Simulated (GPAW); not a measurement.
# BP (P1) in GPAW: notebook

One crystal, BP, is run at these levels: PBEsol, r2SCAN+D4; tasks: atomic charges, relaxation of the atoms.

All numbers are computed with GPAW 26.7.0; they aren't measurements. Logs are shortened: lines on timing, memory, paths and dates and some standing lists are left out, and cuts for length are marked. The log counts tension as positive stress, the text compression.

### 1 The cell of the first run

The typed cell holds 2 atoms: a = 2.773 Å, b = 3.741 Å, c = 3.009 Å, α = 60.94°, β = 56.66°, γ = 65.97°.

### 2 Atomic charges, PBEsol (cell sheared at random, sigma 0.1, atoms nudged by 0.01 Å)

Contents of run.py:

```python
import numpy as np
from ase.dft.bandgap import bandgap
from ase.io import read, write
from ase.units import Bohr, GPa
from gpaw import GPAW, PW, setup_paths
from gpaw.analyse.hirshfeld import HirshfeldPartitioning

setup_paths.insert(0, '.')

atoms = read('POSCAR')

calc = GPAW(mode=PW(800),
            xc='PBEsol',
            kpts={'size': (12, 8, 11), 'gamma': True},
            occupations={'name': 'fermi-dirac', 'width': 0.05},
            nbands=11,
            convergence={'density': 1e-05, 'energy': 1e-05},
            maxiter=150,
            legacy_gpaw=True,
            txt='gpaw.txt')
atoms.calc = calc
energy = atoms.get_potential_energy()
forces = atoms.get_forces()
stress = atoms.get_stress()
calc.write('gs.gpw')
write('result.traj', atoms)
print(f'Energy: {energy:.6f} eV')
print('Forces (eV/A):')
print(forces.round(4))
print('Stress (GPa):', (stress / GPa).round(3))
print('Fermi level:', round(calc.get_fermi_level(), 4), 'eV')
print(f'Gap: {bandgap(calc)[0]:.4f} eV, direct: {bandgap(calc, direct=True)[0]:.4f} eV')

hirshfeld = HirshfeldPartitioning(calc)
print('Hirshfeld charges:', *np.round(hirshfeld.get_charges(), 4))
print('Hirshfeld volume ratios:', *np.round(hirshfeld.get_effective_volume_ratios(), 4))

# fields on the real-space grid
write('density.cube', atoms, data=calc.get_pseudo_density() * Bohr**3)
write('potential.cube', atoms, data=calc.get_electrostatic_potential())
```

Contents of POSCAR:

```
BP
1.0
    0.1340824800      2.0075045800      1.9085595100
    2.7605366600     -0.4428524600      2.4854944500
    2.2123053900      2.0362082500      0.1053788100
B P
1 1
Direct
    0.9956595800      0.0021578700      0.9977945800
    0.7543404200      0.7478421300      0.7522054200
```

Potentials or basis: PAW data sets generated in the run's folder for this functional, pw.

Run with:

```sh
> gpaw-setup -f PBEsol B P
> OMP_NUM_THREADS=1 python run.py
```

gpaw.txt:

```text
___ ___ ___ _ _ _
 |   |   |_  | | | |
 | | | | | . | | | |
 |__ |  _|___|_____|  26.7.0
 |___|_|

Input parameters:
  convergence: {density: 1e-05,
                energy: 1e-05}
  kpts: {gamma: True,
         size: (12, 8, 11)}
  maxiter: 150
  mode: {ecut: 800.0,
         name: pw}
  nbands: 11
  occupations: {name: fermi-dirac,
                width: 0.05}
  xc: PBEsol

System changes: positions, numbers, cell, pbc, initial_charges, initial_magmoms

Initialize ...

species:
  B:
    name:    Boron
    Z:       5.0
    valence: 3
    core:    2
    charge:  0.0  # [|e|]
    compensation charges:
      type: gauss
      rc: 0.20  # [Å]
      lmax: 2
    cutoffs:
      filter: 1.14  # [Å]
      core: 1.42  # [Å]
    projectors
    | kind |    occ | energy [eV] | rcut [Å] |
    |------|--------|-------------|----------|
    |   2s |  2.000 |      -9.361 |    0.635 |
    |   2p |  1.000 |      -3.555 |    0.635 |
    |    s |        |      17.850 |    0.635 |
    |    p |        |      23.657 |    0.635 |
    |    d |        |       0.000 |    0.635 |

    Using partial waves for B as LCAO basis

  P:
    name:    Phosphorus
    Z:       15.0
    valence: 5
    core:    10
    charge:  0.0  # [|e|]
    compensation charges:
      type: gauss
      rc: 0.30  # [Å]
      lmax: 2
    cutoffs:
      filter: 1.69  # [Å]
      core: 1.81  # [Å]
    projectors
    | kind |    occ | energy [eV] | rcut [Å] |
    |------|--------|-------------|----------|
    |   3s |  2.000 |     -13.916 |    0.953 |
    |   3p |  3.000 |      -5.479 |    0.953 |
    |    s |        |      13.296 |    0.953 |
    |    p |        |      21.732 |    0.953 |
    |    d |        |       0.000 |    0.953 |

    Using partial waves for P as LCAO basis

Reference energy: -9952.749089  # eV

Spin-paired calculation

Convergence criteria:
 Maximum [total energy] change in last 3 cyles: 1e-05 eV / valence electron
 Maximum integral of absolute [dens]ity change: 1e-05 electrons / valence electron
 Maximum integral of absolute [eigenst]ate change: 4e-08 eV^2 / valence electron
 Maximum number of scf [iter]ations: 150
 (Square brackets indicate name in SCF output, whereas a 'c' in
 the SCF output indicates the quantity has converged.)

Symmetries present (total): 1

  ( 1  0  0)
  ( 0  1  0)
  ( 0  0  1)

1056 k-points: 12 x 8 x 11 Monkhorst-Pack grid + [1/24,1/16,0.000000]
530 k-points in the irreducible part of the Brillouin zone
       k-points in crystal coordinates                weights
   0:    -0.00000000    0.00000000    0.00000000          1/1056
   1:    -0.00000000    0.00000000    0.09090909          2/1056
   2:    -0.00000000    0.00000000    0.18181818          2/1056
   3:    -0.00000000    0.00000000    0.27272727          2/1056
   4:    -0.00000000    0.00000000    0.36363636          2/1056
   5:    -0.00000000    0.00000000    0.45454545          2/1056
   6:    -0.00000000    0.12500000   -0.45454545          2/1056
   7:    -0.00000000    0.12500000   -0.36363636          2/1056
   8:    -0.00000000    0.12500000   -0.27272727          2/1056
   9:    -0.00000000    0.12500000   -0.18181818          2/1056
          ...
 529:     0.50000000    0.50000000    0.45454545          2/1056

Wave functions: Plane wave expansion
  Cutoff energy: 800.000 eV
  Number of coefficients (min, max): 1132, 1165
  Pulay-stress correction: 0.000000 eV/Ang^3 (de/decut=0.000000)
  Using FFTW library
  ScaLapack parameters: grid=1x1, blocksize=None
  Wavefunction extrapolation:
    Improved wavefunction reuse through dual PAW basis

Occupation numbers: Fermi-Dirac:
  width: 0.0500  # eV

Eigensolver
   Davidson(niter=2)

Densities:
  Coarse grid: 20*25*20 grid
  Fine grid: 40*50*40 grid
  Total Charge: 0.000000

Density mixing:
  Method: separate
  Backend: msr1
  Linear mixing parameter: 0.05
  old densities: 10
  Width of damping distribution: 1.1
  Damping of long wavelength oscillations: 20

Hamiltonian:
  XC and Coulomb potentials evaluated on a 40*50*40 grid
  Using the PBEsol Exchange-Correlation functional
  External potential:
    NoExternalPotential

XC parameters: PBEsol with 2 nearest neighbor stencil

Number of atoms: 2
Number of atomic orbitals: 8
Number of bands in calculation: 11
Number of valence electrons: 8
Bands to converge: occupied

... initialized

Initializing position-dependent things.

Density initialized from atomic densities
Creating initial wave functions:
  8 bands from LCAO basis set
  3 bands from random numbers

          P

        B

Atomic positions and initial magnetic moments

Positions:
   0 B      2.346884    4.029553    2.010785    ( 0.0000,  0.0000,  0.0000)
   1 P      3.829698    2.714805    3.377728    ( 0.0000,  0.0000,  0.0000)

Unit cell:
           periodic     x           y           z      points  spacing
  1. axis:    yes    0.134082    2.007505    1.908560    20     0.1137
  2. axis:    yes    2.760537   -0.442852    2.485494    25     0.1284
  3. axis:    yes    2.212305    2.036208    0.105379    20     0.1180

  Lengths:   2.773203   3.740904   3.008578
  Angles:   60.936584  56.661086  65.968417

Effective grid spacing dv^(1/3) = 0.1308

iter:   1   -12.679358
iter:   2   -12.498018   -1.71  -0.70
iter:   3   -11.699744   -1.35  -0.74
iter:   4   -11.698803   -2.83  -1.51
iter:   5   -11.698723   -3.49  -1.85
iter:   6   -11.698570   -4.99  -2.54
iter:   7   -11.698567   -5.59  -2.99
iter:   8   -11.698562c  -6.64  -3.51
iter:   9   -11.698563c  -7.89c -4.02
iter:  10   -11.698563c  -9.22c -4.53
iter:  11   -11.698563c  -9.99c -5.06c

Converged after 11 iterations.

Dipole moment: (3.533558, 3.919206, 3.218365) |e|*Ang

Energy contributions relative to reference atoms: (reference = -9952.749089)

Kinetic:        +24.293585
Potential:      -19.094739
External:        +0.000000
XC:             -16.860784
Entropy (-ST):   -0.003736
Local:           -0.034757
SIC:             +0.000000
--------------------------
Free energy:    -11.700431
Extrapolated:   -11.698563

Showing only first 2 kpts
 Kpt  Band  Eigenvalues  Occupancy
  0     2      6.76145    2.00000
  0     3      8.97731    0.08266
  0     4     10.37720    0.00000
  0     5     13.59127    0.00000

  1     2      7.46692    2.00000
  1     3      8.30365    1.99993
  1     4      9.82977    0.00000
  1     5     14.07621    0.00000

Fermi level: 8.82011

No gap
No difference between direct/indirect transitions

Forces in eV/Ang:
  0 B     0.25891   -1.50348   -0.19305
  1 P    -0.25884    1.50357    0.19316

Stress tensor:
    -0.106074    -0.082288     0.284714
    -0.082288    -0.139724    -0.168465
     0.284714    -0.168465    -0.220343
Writing to gs.gpw (mode='')

Initializing position-dependent things.
```

It took 76 s on 1 thread of Arm Neoverse V2, shared host; peak memory 0.43 GiB.

Results:

```
Free energy            : -11.7004 eV
Pressure               : 24.9 GPa
Largest force          : 1.538 eV/Å
Band gap on the k mesh : none (metal or under the smearing width)
Hirshfeld charges      : B -0.10; P +0.09 e
```

Forces in eV/Å, atoms in the order of the input:
```
B    0.259 -1.503 -0.193
P   -0.259  1.504  0.193
```

Levels at points of the mesh, in eV from the Fermi level:
| k point | band 1 | band 2 | band 3 | band 4 | band 5 | band 6 | band 7 |
| --- | --- | --- | --- | --- | --- | --- | --- |
| (0.00, 0.00, 0.00) | -16.48 | -2.60 | -2.06 | 0.16 | 1.56 | 4.77 | 6.51 |
| (0.00, 0.50, 0.00) | -15.26 | -9.40 | -0.35 | 1.13 | 5.32 | 6.20 | 8.38 |
| (0.50, 0.00, 0.00) | -10.98 | -9.69 | -3.47 | -1.70 | 1.91 | 2.31 | 5.59 |
| (0.50, 0.50, 0.00) | -10.27 | -9.03 | -4.44 | -4.08 | -0.29 | 1.68 | 8.28 |

Caveat: so large a pressure means that the cell lies far from this level's equilibrium, or that cutoff or potentials fall short; forces of over 1 eV/Å show positions far from the minimum, so gaps and moduli don't describe the material at rest.

(Continued in part 2 of 2.)
